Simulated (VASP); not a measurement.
# Electronic algorithm: 10 tests in VASP, exchange constants from collinear orders

In 10 series on 8 materials only this choice changed; each option is compared with the first row's run of the same material. Wanted: order energies within 2 meV per magnetic atom.

| Electronic algorithm | Runs | Within half of the tolerance | Further off | No result | Median time against the first row |
|---|---|---|---|---|---|
| Normal | 10 | 10 | 0 | 0 | 1 |
| Fast | 10 | 10 | 0 | 0 | 1.00 |

Times are compared on one kind of processor with the same number of cores, for runs of at least five seconds.

Among the options that agree in at least nine runs of ten, no other saves much time. All of them give the same answer within the tolerance, so only the time decides.

Materials: CrO₂, Fe, FePt, MnO, MnO₂, MnS, Ni, NiO.

Cost: 10 timed runs behind this (inputs of 8 to 24 atoms) took 24 min to 4.1 h of wall time each (median 85 min), on 4 to 8 MPI ranks of various Intel Xeon processors. The hosts were shared with other jobs, which can slow a run.
